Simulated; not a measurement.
# MnNi3 (Pm-3m): relaxation of cell and atoms with PBEsol

Aim: the relaxation of cell and atoms of MnNi3 with PBEsol.

Program: an electronic-structure code. These are calculated values, not measurements. Logs are shortened: lines on timing, memory, paths and dates and some standing lists are left out, and cuts for length are marked.

## 1. The structure

Symmetry: Pm-3m, No. 221, cubic system. Conventional cell: a = 3.593 Å, b = 3.593 Å, c = 3.593 Å, α = 90.00°, β = 90.00°, γ = 90.00°. Ni (site symmetry 4/mmm) is surrounded by 8 Ni at 2.54 Å and 4 Mn at 2.54 Å. Mn (site symmetry m-3m) is surrounded by 12 Ni at 2.54 Å.

## 2. Relaxation of cell and atoms, PBEsol, collinear spin, ferromagnetic start, target pressure 30 GPa, at which the enthalpy is minimised

File input.yaml:

```yaml
crystal:
  lattice:
    - [3.593, 0.0, 0.0]
    - [0.0, 3.593, 0.0]
    - [0.0, 0.0, 3.593]
  atoms:
    - { symbol: Ni, position: [0.5, 0.5, 0.0], spin: 1.0 }
    - { symbol: Ni, position: [0.5, 0.0, 0.5], spin: 1.0 }
    - { symbol: Ni, position: [0.0, 0.5, 0.5], spin: 1.0 }
    - { symbol: Mn, position: [0.0, 0.0, 0.0], spin: 4.0 }
hamiltonian:
  xc: pbesol
  pseudopotentials: { kind: paw }
magnetization:
  spin_polarized: true
kpoints:
  mp_grid: { grid: [7, 7, 7] }
scf:
  occupations: { method: fermi_dirac, width: 0.05 }
output:
  forces: true
  stress: true
  eigenvalues: true
  write_density: true
  write_potential: true
  elf: true
  volumetric_format: npy
relax:
  f_tol: 0.01
  max_steps: 40
  cell: { stress_tol: 0.05, p_target: 30.0 }
```

Potentials or basis: built-in PAW.

Run with:

```console
$ dft run input.yaml --threads 2 --pin off --max-ram 5632MiB --backend cpu --events-out ev --progress --plain --runs-dir out
```

What it wrote:

```text
Warning: RAYON_NUM_THREADS=2 ignored (pool sized by the plan → 2); use --threads N
Engine: dft, aarch64-unknown-linux-gnu
Pseudopotentials: kind: paw
Pseudopotential: Ni, paw, valence charge 18, recommended cutoff 420 eV (normal), Ni.paw
Pseudopotential: Mn, paw, valence charge 15, recommended cutoff 420 eV (normal), Mn.paw
Functional definition: PBEsol
  exchange = pbesol_x
  correlation = pbesol_c
Crystal: 4 atoms, lattice volume = 46.384 Å³
Basis set: ecut = 420 eV, 925 PW (Γ), exchange–correlation on 50×50×50 points (8 copies of the dense FFT grid, shifted against one another)
Bands: 46, of which v1, the nominal top of the filled ones, is band 35 counted from 1 (34 counted from 0)
Symmetry: 48 space group operations
Space group: Pm-3m (ITA 221), of the structure as read, at distance tolerance 3.6e-5 Å
Magnetic group: BNS 221.92 (UNI 1594), of the structure as read, at distance tolerance 3.6e-5 Å
k-points: 20 of 343
Non-local potential: Ni, projectors of the file, l = 0: 3, l = 1: 2, l = 2: 3, l = 3: 1
Non-local potential: Mn, projectors of the file, l = 0: 3, l = 1: 2, l = 2: 3, l = 3: 1
PAW form: soft (Blöchl's): semilocal exchange-correlation on the pseudo side does not see the compensation charge
PAW frozen core: Ni, regenerated for the run's functional, and the local potential with it (the file was generated under x = pbe(κ = 0.804, μ = 0.2195149727645171), c = pbe(β = 0.06672455060314922))
PAW frozen core: Mn, regenerated for the run's functional, and the local potential with it (the file was generated under x = pbe(κ = 0.804, μ = 0.2195149727645171), c = pbe(β = 0.06672455060314922))
PAW one-centre angular grid: Ni, 590 points (default); XC on 64 Gauss nodes
PAW one-centre angular grid: Mn, 590 points (default); XC on 64 Gauss nodes
Initial density: superposition of atomic densities (chi_scale 0.1, normalization cell)
Starting moments: Σ|m| = 7 μB on 4 of 4 sites
Initial wavefunctions: pseudopotential atomic-orbital guess
Functional: x = pbesol(κ = 0.804, μ = 0.12345679012345678), c = pbesol(β = 0.046)
SCF iter   1: F=—  HF=-21281.680717 eV  |F-HF|=—  |Δ(HF+E_count)|=         —  Δρ=6.01e-2 (↑6.01e-2 ↓5.85e-2)  dr2=3.03e0  dr2_m=3.86e-1  M=5.827 μB ∫|m|=6.082 μB  β_m=0.30  ethr=3.10e-3  ⟨swp⟩=5.3  Hψ=6010  notcnv=0  defer=16
Mixer restart at iter 1: flushing history
preconditioner: auto → Kerker (q_TF=auto, 2.915 Å⁻¹)  [metal: Δε(μ)=0.041 eV  Ē_g=8.814 eV  σ=0.050 eV  W_gap=0.20  n_scr=18 (ndim 8)  ℏωp=33.2 eV  f_vac=0.000  D(μ)=5.01/eV (n_scr^D=80)]
spin=Collinear: Kerker preconditioning applied to the charge; magnetization (m = ρ↑ − ρ↓) channel mixes plain (no charge-response kernel on spin).
SCF iter   2: F=—  HF=-21280.856095 eV  |F-HF|=—  |Δ(HF+E_count)|=   8.25e-1  Δρ=2.42e-2 (↑2.42e-2 ↓2.35e-2)  dr2=3.18e-1  dr2_m=1.26e-1  M=5.714 μB ∫|m|=6.014 μB  β_m=0.32  ethr=3.10e-3  ⟨swp⟩=2.6  Hψ=3073  notcnv=0  defer=148
SCF iter   3: F=—  HF=-21281.942901 eV  |F-HF|=—  |Δ(HF+E_count)|=    1.09e0  Δρ=2.12e-2 (↑1.26e-2 ↓2.12e-2)  dr2=1.29e-1  dr2_m=6.67e-2  M=5.571 μB ∫|m|=5.928 μB  β_m=0.57  ethr=4.61e-4  ⟨swp⟩=3.2  Hψ=2875  notcnv=0  defer=148
SCF iter   4: F=—  HF=-21283.596416 eV  |F-HF|=—  |Δ(HF+E_count)|=         —  Δρ=4.58e-2 (↑1.58e-2 ↓4.58e-2)  dr2=4.09e-1  dr2_m=3.67e-1  M=4.829 μB ∫|m|=5.239 μB  β_m=0.57  ethr=1.87e-4  ⟨swp⟩=2.8  Hψ=3197  notcnv=0  defer=150
Mixer restart at iter 4: flushing history
SCF iter   5: F=—  HF=-21283.857627 eV  |F-HF|=—  |Δ(HF+E_count)|=   2.61e-1  Δρ=1.57e-2 (↑1.57e-2 ↓9.95e-3)  dr2=2.99e-2  dr2_m=5.57e-2  M=4.875 μB ∫|m|=5.294 μB  β_m=0.64  ethr=1.87e-4  ⟨swp⟩=3.1  Hψ=3911  notcnv=0  defer=146
SCF iter   6: F=—  HF=-21283.907366 eV  |F-HF|=—  |Δ(HF+E_count)|=   4.97e-2  Δρ=2.10e-2 (↑5.66e-3 ↓2.10e-2)  dr2=2.13e-1  dr2_m=3.16e-2  M=4.782 μB ∫|m|=5.194 μB  β_m=0.67  ethr=4.33e-5  ⟨swp⟩=3.0  Hψ=3940  notcnv=0  defer=152
SCF iter   7: F=—  HF=-21283.897841 eV  |F-HF|=—  |Δ(HF+E_count)|=   9.53e-3  Δρ=2.59e-3 (↑1.59e-3 ↓2.59e-3)  dr2=1.99e-3  dr2_m=5.39e-4  M=4.803 μB ∫|m|=5.218 μB  β_m=0.72  ethr=4.33e-5  ⟨swp⟩=2.5  Hψ=3650  notcnv=0  defer=152
SCF iter   8: F=—  HF=-21283.898658 eV  |F-HF|=—  |Δ(HF+E_count)|=   8.18e-4  Δρ=1.67e-3 (↑1.05e-3 ↓1.67e-3)  dr2=1.56e-3  dr2_m=2.66e-4  M=4.820 μB ∫|m|=5.235 μB  β_m=0.84  ethr=2.88e-6  ⟨swp⟩=2.5  Hψ=3392  notcnv=0  defer=152
SCF iter   9: F=—  HF=-21283.899438 eV  |F-HF|=—  |Δ(HF+E_count)|=   7.80e-4  Δρ=1.18e-3 (↑1.11e-3 ↓1.18e-3)  dr2=8.69e-4  dr2_m=1.63e-4  M=4.815 μB ∫|m|=5.231 μB  β_m=0.87  ethr=2.26e-6  ⟨swp⟩=2.0  Hψ=3177  notcnv=0  defer=152
SCF iter  10: F=—  HF=-21283.899157 eV  |F-HF|=—  |Δ(HF+E_count)|=   2.81e-4  Δρ=2.57e-4 (↑1.32e-4 ↓2.57e-4)  dr2=3.96e-5  dr2_m=2.57e-6  M=4.816 μB ∫|m|=5.232 μB  β_m=0.94  ethr=1.26e-6  ⟨swp⟩=2.1  Hψ=2549  notcnv=0  defer=152
SCF iter  11: F=—  HF=-21283.899163 eV  |F-HF|=—  |Δ(HF+E_count)|=   6.09e-6  Δρ=1.35e-4 (↑1.35e-4 ↓1.29e-4)  dr2=1.32e-5  dr2_m=3.55e-6  M=4.814 μB ∫|m|=5.230 μB  β_m=0.97  ethr=5.74e-8  ⟨swp⟩=2.1  Hψ=2469  notcnv=0  defer=152
SCF iter  12: F=—  HF=-21283.899163 eV  |F-HF|=—  |Δ(HF+E_count)|=   2.87e-7  Δρ=3.76e-5 (↑3.76e-5 ↓1.17e-5)  dr2=6.32e-7  dr2_m=9.28e-8  M=4.814 μB ∫|m|=5.230 μB  β_m=0.98  ethr=1.92e-8  ⟨swp⟩=1.7  Hψ=2173  notcnv=0  defer=152
SCF iter  13: F=—  HF=-21283.899163 eV  |F-HF|=—  |Δ(HF+E_count)|=   6.27e-8  Δρ=1.19e-5 (↑1.19e-5 ↓5.23e-6)  dr2=7.67e-8  dr2_m=1.59e-8  M=4.815 μB ∫|m|=5.231 μB  β_m=0.99  ethr=9.16e-10  ⟨swp⟩=2.0  Hψ=3113  notcnv=0  defer=152
SCF iter  14: F=-21283.899163 eV  HF=-21283.899163 eV  |F-HF|=2.98e-8  |Δ(HF+E_count)|=   5.09e-9  Δρ=5.37e-6 (↑3.62e-6 ↓5.37e-6)  dr2=2.97e-8  dr2_m=1.37e-9  M=4.815 μB ∫|m|=5.231 μB  ethr=1.11e-10  ⟨swp⟩=11.2  Hψ=12072  notcnv=0
[... 104 lines left out ...]
SCF iter   3: F=—  HF=-21283.669645 eV  |F-HF|=—  |Δ(HF+E_count)|=  2.00e-10  Δρ=2.80e-7 (↑2.80e-7 ↓2.61e-7)  dr2=5.48e-11  dr2_m=3.32e-12  M=3.997 μB ∫|m|=4.254 μB  β_m=0.65  ethr=1.00e-12  ⟨swp⟩=2.3  Hψ=2440  notcnv=0
SCF iter   4: F=—  HF=-21283.669645 eV  |F-HF|=—  |Δ(HF+E_count)|=  1.56e-10  Δρ=5.75e-7 (↑5.55e-7 ↓5.75e-7)  dr2=2.34e-10  dr2_m=7.37e-12  M=3.997 μB ∫|m|=4.254 μB  β_m=0.63  ethr=1.00e-12  ⟨swp⟩=2.0  Hψ=2473  notcnv=0  recentre
SCF iter   5: F=—  HF=-21283.669645 eV  |F-HF|=—  |Δ(HF+E_count)|=  9.46e-11  Δρ=2.28e-7 (↑2.28e-7 ↓8.76e-8)  dr2=2.48e-11  dr2_m=3.45e-12  M=3.997 μB ∫|m|=4.254 μB  β_m=0.49  ethr=1.00e-12  ⟨swp⟩=2.2  Hψ=2319  notcnv=0
SCF iter   6: F=—  HF=-21283.669645 eV  |F-HF|=—  |Δ(HF+E_count)|=  4.37e-11  Δρ=2.88e-7 (↑1.44e-7 ↓2.88e-7)  dr2=4.42e-11  dr2_m=2.37e-12  M=3.997 μB ∫|m|=4.254 μB  β_m=0.59  ethr=1.00e-12  ⟨swp⟩=1.2  Hψ=1875  notcnv=0
SCF iter   7: F=—  HF=-21283.669645 eV  |F-HF|=—  |Δ(HF+E_count)|=    0.00e0  Δρ=1.22e-7 (↑6.99e-8 ↓1.22e-7)  dr2=7.14e-12  dr2_m=4.87e-13  M=3.997 μB ∫|m|=4.254 μB  β_m=0.80  ethr=1.00e-12  ⟨swp⟩=1.0  Hψ=1840  notcnv=0
SCF iter   8: F=-21283.669645 eV  HF=-21283.669645 eV  |F-HF|=7.28e-12  |Δ(HF+E_count)|=  1.09e-11  Δρ=1.29e-7 (↑5.31e-8 ↓1.29e-7)  dr2=9.20e-12  dr2_m=7.92e-13  M=3.997 μB ∫|m|=4.254 μB  ethr=1.00e-12  ⟨swp⟩=4.2  Hψ=7712  notcnv=0
SCF 8 converged in 8 iterations: F = -21283.669645 eV  dr2 = 9.20e-12
relax step   8: F+E_penalty+E_count = -21283.66964483 eV  Δ(F+E_penalty+E_count) = -2.608e-9 eV  max|allowed force component| = 1.578e-29 eV/Å  Δτ_max = 0.0000 Å  P = +30.000 GPa  Ω = 38.512 Å³  stress off target by 3.64e-5 GPa  SCF on the basis re-selected at this cell (its energy is not comparable with the rows above)  (8 SCF iters)
basis re-selected at this cell: Δ(F+E_penalty+E_count) = -2.608e-9 eV, ΔP = +0.000 GPa vs the last step (what re-selecting the basis moved, of the pressure what is left beyond the Pulay correction that the steps carried, after the strain that the cell walked since its last selection, with what the two solves' SCF thresholds leave and, on support functions, any second-order correction that the steps lacked; it is no measure of the basis error at this ecutwfc). This SCF's stress stands 3.64e-5 GPa from its target on what of the cell is left free (relax.cell.stress_tol is 5.00e-2 GPa) and its largest allowed force component is 1.58e-29 eV/Å (relax.f_tol is 1.00e-2 eV/Å): within both
SCF converged after 8 iterations
Magnetization: 3.9965 μB (36.4983 up, 32.5017 down)
Absolute magnetization: 4.2553 μB (∫|ρ↑−ρ↓|, with the PAW one-centre terms)
Spin contamination: 0.1049 ħ² per cell (⟨S²⟩ above its minimum at these occupations)
Per-site moments (μB) at R_I (Å): [(0.4461976559131582, 0.9850120745596286), (0.4461976559131588, 0.9850120745596286), (0.44619765591315863, 0.9850120745596286), (2.627470229033868, 0.9850120745596286)]
Free energy (F): -21283.669645 eV
Harris-Foulkes:  -21283.669645 eV  (|F-HF|=7.28e-12)
Internal energy: -21283.632222 eV  (E = F + TS)
E sigma→0 (E₀):  -21283.650933 eV
Entropy (-TS):   -0.037423 eV (-9.356 meV/atom)
Fermi energy:    21.570394 eV
--- Per-component energies (eV) ---
  E_band       = -824.505849
  E_kinetic    = 1166.983292
  E_local      = -11217.003792  (includes V_loc(G=0)·N_el)
  E_nonlocal   = 2146.517064
  E_hartree    = 4708.842341
  E_xc         = -373.921346
  E_vxc        = -483.202391  (∫ρ·V_xc dr)
  E_paw        = -6048.705124  (= ΣΔE_a)
  E_vpaw       = -1855.486209  (= ΣTr[D̂ρ^β])
  E_aug_tail   = 0.001763  (compensation charges beyond the density's cutoff)
  E_ewald      = -11667.107936
  E_core_change = 0.761517  (= ΣΔE_core)
  E_smearing   = -0.037423  (= −TS)
  E_closure    = 0.000000  (closes the sum)
  Σ components = -21283.669645   (vs F -21283.669645, Δ=0.00e0)
--- Forces (eV/Å), atoms counted from 1 ---
  atom   1  Ni    -0.00000000    -0.00000000     0.00000000
  atom   2  Ni    -0.00000000     0.00000000     0.00000000
  atom   3  Ni     0.00000000    -0.00000000    -0.00000000
  atom   4  Mn     0.00000000    -0.00000000    -0.00000000
  max |Σ_I F_I| component: 2.95e-29 eV/Å
--- Stress (GPa, compression-positive) ---
       30.000036      -0.000000      -0.000000
       -0.000000      30.000036       0.000000
       -0.000000       0.000000      30.000036
  P = ⅓ Tr σ = 30.0000 GPa (300.000 kbar)
--- Band table (eV; the first three rows and the last of 40) ---
  k-point 0 ↑: bands = ["-81.9210", "-81.8619", "-81.8619", "-58.6884", "-42.5449", "-42.5449", "-42.5449", "-42.4291", "-42.4291", "-42.4291", "-42.2934", "-42.2934", "-42.2934", "-27.5695", "-27.5695", "-27.5695", "11.5929", "15.6038", "15.6038", "16.1826", "16.5079", "16.5079", "16.5079", "18.8854", "18.8854", "18.8854", "20.3153", "20.3153", "20.9566", "21.2445", "21.2445", "21.2445", "21.5167", "21.5167", "22.0010", "22.0010", "22.0010", "24.1092", "24.1092", "24.1092", "32.2694", "32.2694", "32.7288", "36.8547", "36.8547", "36.8547"]
  k-point 1 ↑: bands = ["-81.9184", "-81.8645", "-81.8619", "-58.6883", "-42.5384", "-42.5384", "-42.5347", "-42.4310", "-42.4310", "-42.4297", "-42.3045", "-42.2980", "-42.2980", "-27.5735", "-27.5699", "-27.5699", "11.8897", "15.7074", "15.7709", "16.3043", "16.6140", "16.6308", "16.6308", "18.7546", "18.9834", "18.9834", "20.1942", "20.3593", "20.6915", "20.6915", "20.8384", "21.2447", "21.3499", "21.4175", "21.5524", "21.5524", "21.9987", "22.9481", "25.1460", "25.1460", "32.3104", "32.5316", "34.0431", "36.0858", "36.0858", "36.1288"]
  k-point 2 ↑: bands = ["-81.9114", "-81.8714", "-81.8618", "-58.6882", "-42.5213", "-42.5213", "-42.5068", "-42.4373", "-42.4373", "-42.4310", "-42.3340", "-42.3087", "-42.3087", "-27.5824", "-27.5709", "-27.5709", "12.7432", "15.7970", "16.2006", "16.6552", "16.9167", "16.9997", "16.9997", "18.3961", "19.2617", "19.2617", "19.5577", "19.5577", "19.8702", "20.4668", "20.4934", "20.7375", "20.9876", "20.9876", "21.1639", "21.2057", "21.2454", "21.9938", "27.0344", "27.0344", "32.4588", "32.5290", "33.9044", "33.9044", "34.7961", "36.1796"]
  k-point 19 ↓: bands = ["-81.2980", "-81.2950", "-81.2950", "-55.7278", "-41.9971", "-41.9946", "-41.9946", "-41.9741", "-41.7983", "-41.7983", "-41.7966", "-41.6842", "-41.6842", "-24.6902", "-24.6891", "-24.6891", "16.2179", "16.4369", "16.4369", "16.6708", "19.1773", "19.1773", "19.3414", "19.3442", "19.6202", "19.6202", "19.8530", "19.8530", "20.2600", "20.5365", "20.5365", "20.9398", "21.6487", "22.1816", "22.1816", "23.0150", "23.0150", "23.6169", "23.9217", "23.9217", "29.6128", "29.6128", "29.9893", "30.9489", "43.2267", "43.2267"]
--- Relaxed structure (6 steps of the walk, 6 accepted, 2 SCFs on fresh bases) ---
  F+E_penalty+E_count = -21283.66964483 eV   max|allowed force component| = 1.578e-29 eV/Å   (the final SCF, on the basis selected at the relaxed cell)
  cell:  # Å, volume = 38.5122 Å³
    - [3.3770119634993576, -9.709896802952315e-34, 0.0]
    - [-9.709896802952315e-34, 3.3770119634993576, 1.925929944387236e-34]
    - [-2.5679065925163143e-34, 1.925929944387236e-34, 3.3770119634993576]
  atoms:
    - { symbol: Ni, position: [0.5, 0.5, 6.700285083452042e-36] }
    - { symbol: Ni, position: [0.5, 1.6750712708712452e-36, 0.5] }
    - { symbol: Ni, position: [-4.466856722326663e-36, 0.5, 0.5] }
    - { symbol: Mn, position: [-2.233428361134788e-35, 3.908499632029029e-36, -2.2334283611476335e-36] }
```

Run time: 35 s. Hardware: 2 threads of Arm Neoverse V2, shared host; peak memory 0.39 GiB.

Results:

```yaml
Free_energy: -21283.6696 eV
Relaxed_volume: 9.63 Å³/atom
Relaxed_cell: a = 3.377 Å, b = 3.377 Å, c = 3.377 Å, α = 90.00°, β = 90.00°, γ = 90.00°
Space_group_after_relaxing_to_0.05_Å: Pm-3m (No. 221)
Energy_change_on_relaxing_the_enthalpy_is_what_falls: +57.4 meV/atom
Ionic_steps: 8
Pressure_after_relaxing: 30.0 GPa
Band_gap_on_the_k_mesh: none (metal or under the smearing width)
Net_moment: 4.00 μB per cell
Absolute_moment: 4.26 μB per cell
Site_moments: Ni +0.45; Mn +2.63 μB
```

The path:
| step | energy change (eV) | largest force (eV/Å) | volume (Å³) |
| --- | --- | --- | --- |
| 1 | 0.0000 | 0.0000 | 46.38 |
| 2 | -0.0100 | 0.0000 | 40.14 |
| 3 | 0.3472 | 0.0000 | 37.91 |
| 4 | 0.2190 | 0.0000 | 38.55 |
| 5 | 0.2266 | 0.0000 | 38.51 |
| 6 | 0.2306 | 0.0000 | 38.51 |
| 7 | 0.2295 | 0.0000 | 38.51 |
| 8 | 0.2295 | 0.0000 | 38.51 |

Final structure:
```cif
data_structure
_symmetry_space_group_name_H-M 'P 1'
_symmetry_Int_Tables_number 1
_cell_length_a 3.3770
_cell_length_b 3.3770
_cell_length_c 3.3770
_cell_angle_alpha 90.000
_cell_angle_beta 90.000
_cell_angle_gamma 90.000
_cell_volume 38.51
loop_
_atom_site_label
_atom_site_type_symbol
_atom_site_fract_x
_atom_site_fract_y
_atom_site_fract_z
_atom_site_occupancy
Ni1 Ni 0.50000 0.50000 0.00000 1
Ni2 Ni 0.50000 0.00000 0.50000 1
Ni3 Ni 0.00000 0.50000 0.50000 1
Mn1 Mn 0.00000 0.00000 0.00000 1
```

Levels at points of the mesh, in eV from the Fermi level:
Spin up:
```tsv
k point	band 33	band 34	band 35	band 36	band 37	band 38	band 39	band 40
(0.00, 0.00, 0.00)	-0.05	-0.05	0.43	0.43	0.43	2.54	2.54	2.54
```
Spin down:
| k point | band 28 | band 29 | band 30 | band 31 | band 32 | band 33 | band 34 | band 35 | band 36 | band 37 |
| --- | --- | --- | --- | --- | --- | --- | --- | --- | --- | --- |
| (0.00, 0.00, 0.00) | -0.65 | 0.01 | 0.33 | 0.33 | 0.33 | 1.80 | 1.80 | 2.31 | 2.31 | 2.31 |

Caveat: the volume moved by over 15 %; the plane-wave basis is chosen anew once the cell has moved, so the energies of steps on either side of that aren't comparable; the PAW data sets come from PBE, with cores solved anew for the run's functional, which leaves a small shift of forces and pressure.
